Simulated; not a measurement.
NaNiO2:

```
Ni Na O
1.0
     1.47259    0.85020    5.17285
    -1.47259    0.85020    5.17285
     0.00000   -1.70040    5.17285
Ni Na O
1 1 2
Direct
  0.00000 0.00000 0.00000
  0.50000 0.50000 0.50000
  0.73103 0.73103 0.73103
  0.26897 0.26897 0.26897
```

Measurements of this composition are mostly on another form, of space group No. 12.

Base run:

```yaml
Program: an electronic-structure code
Functional: PBEsol
Potentials_or_basis: all-electron LAPW, scalar-relativistic
Cutoff: 427 eV
Density_cutoff: 1708 eV
Basis_error_allowed: 0.001 eV/atom
k_mesh: 10 × 10 × 10
Occupations: fermi-dirac, width 0.05 eV
Spin: collinear spin, ferromagnetic start
Starting_moments: "[1.0, 0.0, 0.0, 0.0] μB"
```

Its results: pressure -1.2 GPa; net moment 1.00 μB per cell; site moments Ni +0.76; Na +0.01; O +0.10 μB; largest force 0.317 eV/Å.

Question: After a change of settings the same cell gave: pressure 0.1 GPa; net moment 1.00 μB per cell; site moments Ni +0.99; Na +0.01; O -0.00 μB; largest force 0.032 eV/Å. Which change was it?
A. functional from PBEsol to LDA; basis error allowed from 0.001 eV/atom to 0.002 eV/atom
B. basis error allowed from 0.001 eV/atom to 0.002 eV/atom
C. functional from PBEsol to r2SCAN; basis error allowed from 0.001 eV/atom to 0.002 eV/atom

Answer: C.

Caveats: a cell with one magnetic atom can't hold antiferromagnetic order, which such compounds often take.

Not every run made on this cell is shown here.

Wall times with 4 atoms in the input: LDA band structure, 37 s; PBEsol band structure, 38 s; PBEsol single point, 42 s; r2SCAN band structure, 48 s. They ran on 4 threads of Arm Neoverse V2. Launch command: `dft run input.yaml --threads 4 --pin off --max-ram 12288MiB --backend cpu --events-out ev --progress --plain --runs-dir out`. Each time covers all that its run computed. The hosts were shared, so the times are rough. The program was a development build.
